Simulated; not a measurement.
# NbRh (P4/mmm): further runs, part 2 of 2

## 3. Band structure, HSE03

Input file input:

```
crystal:
  lattice:
    - [2.842, 0.0, 0.0]
    - [0.0, 2.842, 0.0]
    - [0.0, 0.0, 3.809]
  atoms:
    - { symbol: Rh, position: [0.5, 0.5, 0.5] }
    - { symbol: Nb, position: [0.0, 0.0, 0.0] }
hamiltonian:
  xc: { exchange: pbe, correlation: pbe, exx: { coeff: 0.25, omega: 0.3 } }
  pseudopotentials: { kind: paw }
kpoints:
  mp_grid: { grid: [5, 5, 4] }
  band_path:
    path:
      - [[0.0, 0.0, 0.0], [0.0, 0.5, 0.0], [0.5, 0.5, 0.0], [0.0, 0.0, 0.0], [0.0, 0.0, 0.5], [0.0, 0.5, 0.5], [0.5, 0.5, 0.5], [0.0, 0.0, 0.5]]
      - [[0.0, 0.5, 0.0], [0.0, 0.5, 0.5]]
      - [[0.5, 0.5, 0.0], [0.5, 0.5, 0.5]]
    npoints: 4
scf:
  occupations: { method: fermi_dirac, width: 0.05 }
  n_extra_bands: 6
output:
  forces: true
  stress: true
  eigenvalues: true
  fatbands: false
```

Potentials or basis: built-in PAW.

Output:

```text
Warning: output.stress: scf.convergence.dr2_threshold = 1e-7 eV (the SCF's general default) is looser than the 2e-10 eV advised for a printed stress (1e-10 eV for each atom of the cell: 2). What an SCF threshold leaves in a stress goes as its square root, and in the free energy as the threshold itself, and one threshold admits the most on a small cell: of the crystals measured, under no hybrid functional and no lock of the moments, on runs that ended without the residual-converged pass, on stresses that held no estimate of that error, the worst erred by over 100 MPa in a component at 1e-7 eV an atom and by under 5 at 1e-10. Set scf.convergence.dr2_threshold to 2e-10 eV or tighter. The threshold is an SCF's pass mark: one that does not reach it within its budget of iterations ends unconverged, or closes short of it on a stop that the run arms, and scf.convergence.dr2_threshold's page says what that costs each kind of run
Warning: output.stress: scf.exx.energy_threshold = 1e-6 eV is looser than the 2e-8 eV advised for a stress under a hybrid functional (1e-8 eV for each atom of the cell: 2). Every SCF of the exchange loop can meet its threshold on dr2 while the loop round them stops early: no threshold on dr2 bounds what that leaves in the stress. Set scf.exx.energy_threshold to 2e-8 eV or tighter. The threshold is the loop's pass mark: a loop that does not reach it within its budget of cycles ends unconverged, and scf.exx.energy_threshold's page has the law
scf.n_extra_bands = 6 over 15 filled bands (N_el = 30.0): the run solves 21 bands
GPUs: using 1 of 1 available (devices: 1).
Engine: dft, x86_64-unknown-linux-gnu
Pseudopotentials: kind: paw
Pseudopotential: Rh, paw, valence charge 17, recommended cutoff 420 eV (normal), Rh.paw
Pseudopotential: Nb, paw, valence charge 13, recommended cutoff 420 eV (normal), Nb.paw
Functional definition: unnamed
  parameter a_1 = 0.25
  parameter omega_1 = 0.3/angstrom
  exchange = pbe_x + (-a_1)*pbe_x_sr(omega_1) + a_1*exact_x_sr(omega_1)
  correlation = pbe_c
[... 90 lines left out ...]
  E_exx        = -93.433138  (= α·E_x^exact, valence–valence)
  E_paw        = -6645.142383  (= ΣΔE_a)
  E_vpaw       = -346.927785  (= ΣTr[D̂ρ^β])
  E_aug_tail   = 0.000867  (compensation charges beyond the density's cutoff)
  E_ewald      = -3796.805736
  E_core_change = -0.934405  (= ΣΔE_core)
  E_smearing   = -0.009779  (= −TS)
  E_closure    = -0.000000  (closes the sum)
  Σ components = -10960.090136   (vs F -10960.090136, Δ=1.82e-12)
--- Forces (eV/Å), atoms counted from 1 ---
  atom   1  Rh     0.00000000     0.00000000     0.00000000
  atom   2  Nb     0.00000000     0.00000000     0.00000000
  max |Σ_I F_I| component: 6.31e-30 eV/Å
--- Stress (GPa, compression-positive) ---
        1.860960       0.000000       0.000000
        0.000000       1.860960       0.000000
        0.000000       0.000000       1.510669
  P = ⅓ Tr σ = 1.7442 GPa (17.442 kbar)
--- Band table (eV; the first three rows and the last of 18) ---
  k-point 0: bands = ["-62.3051", "-38.2460", "-28.8965", "-28.6468", "-28.6468", "-12.8754", "-12.3229", "-12.3229", "12.6156", "14.3039", "14.7997", "17.7273", "17.7273", "19.3025", "19.4172", "22.0261", "25.1367", "25.1367", "25.2661", "25.5018", "33.2979"]
  k-point 1: bands = ["-62.3048", "-38.2484", "-28.8880", "-28.6459", "-28.6459", "-12.9412", "-12.3277", "-12.3277", "13.5882", "14.8527", "15.2110", "18.0583", "18.0583", "18.6467", "19.3842", "20.7729", "23.5817", "23.8595", "23.8595", "25.3047", "35.6079"]
  k-point 2: bands = ["-62.3047", "-38.2509", "-28.8795", "-28.6451", "-28.6451", "-13.0065", "-12.3327", "-12.3327", "15.1392", "15.5690", "15.8817", "17.6496", "18.4939", "18.4939", "18.7529", "19.4703", "22.2270", "22.7194", "22.7194", "25.1064", "37.2430"]
  k-point 17: bands = ["-62.2648", "-38.0173", "-28.8722", "-28.8696", "-28.8502", "-13.1965", "-13.1937", "-12.7399", "15.8529", "16.3572", "16.7269", "17.2555", "17.8283", "18.0276", "19.0579", "21.3739", "23.6686", "25.3968", "29.3429", "29.3819", "31.3848"]
```

bands.tsv:

```text
# k_distance	band_0	band_1	band_2	band_3	band_4	band_5	band_6	band_7	band_8	band_9	band_10	band_11	band_12	band_13	band_14	band_15	band_16	band_17	band_18	band_19	band_20
# fermi_ev = 20.630409
[... 56 lines left out ...]
9.610207	-82.891149	-58.625718	-49.526081	-49.526081	-49.470574	-33.896375	-33.896375	-33.313472	-5.739985	-5.553370	-5.207176	-5.207176	-0.008519	-0.008519	0.321265	0.625913	3.824065	6.412573	7.757595	7.757595	10.231740
9.816403	-82.891071	-58.624390	-49.524284	-49.524284	-49.473377	-33.904713	-33.904713	-33.340850	-5.253861	-4.652450	-4.500576	-4.500576	-1.507640	-1.507640	-0.906321	0.637112	3.388936	6.419803	9.642025	9.642025	9.657142
10.022598	-82.891040	-58.623841	-49.523541	-49.523541	-49.474527	-33.908170	-33.908170	-33.352161	-5.032454	-4.038372	-3.963600	-3.963600	-2.311112	-2.311112	-1.658234	0.641755	3.179251	6.422800	9.479269	10.887298	10.887298
```

Wall time 31 s (1 × NVIDIA H100 80GB HBM3 with 2 threads of AMD EPYC 7R13 (Zen 3), shared host); peak memory 1.6 GiB.

What came out:

- Free energy: -10960.0901 eV
- Pressure: 1.7 GPa
- Band gap on the k mesh: none (metal or under the smearing width)

Levels at the corners of the path, in eV from the Fermi level:
| point | band 11 | band 12 | band 13 | band 14 | band 15 | band 16 | band 17 | band 18 | band 19 | band 20 |
| --- | --- | --- | --- | --- | --- | --- | --- | --- | --- | --- |
| Γ | -5.83 | -2.90 | -2.90 | -1.33 | -1.21 | 1.40 | 4.51 | 4.51 | 4.64 | 4.87 |
| X | -3.75 | -3.49 | -2.54 | -1.92 | -1.86 | -1.59 | 1.42 | 2.93 | 3.06 | 7.74 |
| M | -5.83 | -5.83 | 0.61 | 1.59 | 3.44 | 3.44 | 3.96 | 3.96 | 4.30 | 6.40 |
| Γ | -5.83 | -2.90 | -2.90 | -1.33 | -1.21 | 1.40 | 4.51 | 4.51 | 4.64 | 4.87 |
| Z | -4.75 | -2.98 | -2.14 | -2.14 | -1.88 | -1.16 | 1.60 | 2.09 | 2.09 | 4.48 |
| R | -3.29 | -3.02 | -2.94 | -0.53 | 0.93 | 1.19 | 1.41 | 3.51 | 4.47 | 4.70 |
| A | -3.96 | -3.96 | -2.31 | -2.31 | -1.66 | 0.64 | 3.18 | 6.42 | 9.48 | 10.89 |
| Z | -4.75 | -2.98 | -2.14 | -2.14 | -1.88 | -1.16 | 1.60 | 2.09 | 2.09 | 4.48 |
| X | -3.75 | -3.49 | -2.54 | -1.92 | -1.86 | -1.59 | 1.42 | 2.93 | 3.06 | 7.74 |
| R | -3.29 | -3.02 | -2.94 | -0.53 | 0.93 | 1.19 | 1.41 | 3.51 | 4.47 | 4.70 |
| M | -5.83 | -5.83 | 0.61 | 1.59 | 3.44 | 3.44 | 3.96 | 3.96 | 4.30 | 6.40 |
| A | -3.96 | -3.96 | -2.31 | -2.31 | -1.66 | 0.64 | 3.18 | 6.42 | 9.48 | 10.89 |

Caveat: the k mesh is coarse (spacing up to 0.44 Å⁻¹), so the values aren't converged, least of all with exact exchange; the PAW data sets come from PBE, with cores solved anew for the run's functional, which leaves a small shift of forces and pressure; the thresholds are loose for stress.
